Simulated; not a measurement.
Input and command of a calculation (plane waves; scalar-relativistic PAW potentials unless the input names others):

```yaml
crystal:
  lattice:
    - [0.0, 3.5192263009, 3.5192263009]
    - [3.5192263009, 0.0, 3.5192263009]
    - [3.5192263009, 3.5192263009, 0.0]
  atoms:
    - { symbol: Sr, position: [0.0, 0.0, 0.0] }
    - { symbol: Cl, position: [0.25, 0.25, 0.25] }
    - { symbol: Cl, position: [0.75, 0.75, 0.75] }
basis:
  ecutwfc: 420
kpoints:
  mp_grid: { grid: [6, 6, 6] }
hamiltonian:
  xc: pbe
scf:
  occupations: { method: gaussian, width: 0.02 }
  max_iter: 1
output:
  forces: true
  eigenvalues: true
  stress: true
```

```bash
dft run input.yaml --threads 4 --pin off --max-ram 8192MiB --backend cpu --events-out ev --progress --plain --runs-dir out
```

Abridged log:
```
Pseudopotentials: kind: paw
Pseudopotential: Sr, paw, valence charge 10, recommended cutoff 420 eV (normal)
Pseudopotential: Cl, paw, valence charge 7, recommended cutoff 420 eV (normal)
Functional definition: PBE
Crystal: 3 atoms, lattice volume = 87.171 Å³
Basis set: ecut = 420 eV, 1687 PW (Γ), exchange–correlation on 72×72×72 points (8 copies of the dense FFT grid, shifted against one another)
Bands: 16, of which v1, the nominal top of the filled ones, is band 12 counted from 1 (11 counted from 0)
Symmetry: 48 space group operations
Space group: Fm-3m (ITA 225), of the structure as read, at distance tolerance 4.4e-5 Å
k-points: 16 of 216
Initial density: superposition of atomic densities (neutral atoms: chi_scale 0, normalization atom), corrected by the library's trained network
Initial wavefunctions: pseudopotential atomic-orbital guess
Functional: x = pbe(κ = 0.804, μ = 0.21951497), c = pbe(β = 0.06672455)
SCF iter   1: F=—  HF=-5710.731938 eV  |F-HF|=—  |Δ(HF+E_count)|=         —  Δρ=3.05e-4  dr2=4.58e-5  ethr=1.77e-3  ⟨swp⟩=5.8  Hψ=3610  notcnv=0
```

Q: What should be changed?

A: The fault is too few SCF iterations (scf.max_iter: not typed → 1, the first being the value of the sound run). Setting it back cures it. The log, from which this was withheld above, says: «Error: did not converge after 1 iterations: dr2 = 4.58e-5 (threshold 1.00e-7), under the density mixer `msr1`, which `scf.mixing.algorithm: auto` chose by the deck's other keys (type `scf.mixing.algorithm: msr1` to keep it); raise `scf.max_iter`, which need not help a stalled SCF, or adjust the mixing (`scf.mixing`) or, under a smearing, its width (`scf.occupations.width` …» The run stopped without converging. A reference run on usual settings, whose relaxation ended at this geometry, converged, and the end of its own relaxation has pressure 0.04 GPa, largest force 0.000 eV/Å, gap on the mesh 5.24 eV.

Time: 0.27 s on 4 threads of Arm Neoverse V2 (shared host), peak memory 0.29 GiB.